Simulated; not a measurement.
## A vibration from a frozen displacement in BaF₂

These are results of an electronic-structure code, DFT r2SCAN, scalar-relativistic, plane waves, PAW, not measurements. Cutoff 500 eV, Γ-centred 6×6×6 k-points, Gaussian smearing of 0.05 eV. Spin–orbit coupling is left out, which matters for the heavy elements here. No spin polarisation. Energies are free energies at this smearing, counted from the undisturbed cell; pressure is positive in compression.

The starting cell (as given, not relaxed at this level; it stands at -0.2 GPa):

```xyz
3
Lattice="0.0000 3.1000 3.1000 3.1000 0.0000 3.1000 3.1000 3.1000 0.0000" Properties=species:S:1:pos:R:3 pbc="T T T"
Ba    0.0000    0.0000    0.0000
F     1.5500    1.5500    1.5500
F     4.6501    4.6501    4.6501
```

Every Ba atom is moved by x along the Cartesian unit vector (0.707, -0.707, 0.000); the cell and all other atoms stay fixed. The cell's volume is 59.58 Å³; the moved atoms weigh 137.327 u together and the others 37.997 u.

| x (Å) | ΔE (meV/cell) | total force on the moved atoms along the move (eV/Å) | pressure (GPa) |
| --- | --- | --- | --- |
| -0.1000 | 18.65 | 0.3767 | 0.0734 |
| -0.0500 | 4.63 | 0.1855 | -0.0999 |
| 0.0000 | 0.00 | 0.0000 | -0.1575 |
| 0.0750 | 10.45 | -0.2802 | -0.0277 |

Q: What frequency belongs to this motion?

A: The force constant is k = −dF/dx = 3.721 eV/Å², from the parabola through x = -0.0500, 0 and 0.0750. In every cell the moved atoms swing against the rest, so the mass is μ = m₁m₂/(m₁ + m₂) = 29.762 u, and ν̃ = 521.5 cm⁻¹ × √(|k|/μ) = 184 cm⁻¹. To first order in x, and within 1 %, the force on every atom lies along the move and, within each of the two groups, in proportion to the atom's mass, so this is itself a mode at the zone centre of this cell, taken without macroscopic field (the transverse frequency in a polar insulator).

Q: How far does the harmonic law reach?

A: At x = -0.100 Å, kx²/2 = 18.60 meV against the computed 18.65 meV (+0.3 %): the well is still close to harmonic there.

Timing: 4 of the runs behind this (r2SCAN single point; inputs of 3 atoms) took 3.7 to 18 s of wall time each, on one thread of Arm Neoverse V1 (where recorded). Launch command of the longest: `dft run input.yaml --threads 1 --pin off --max-ram 1228MiB --backend cpu --events-out ev --progress --plain --runs-dir out`. Some hosts were shared, and the program was a development build.
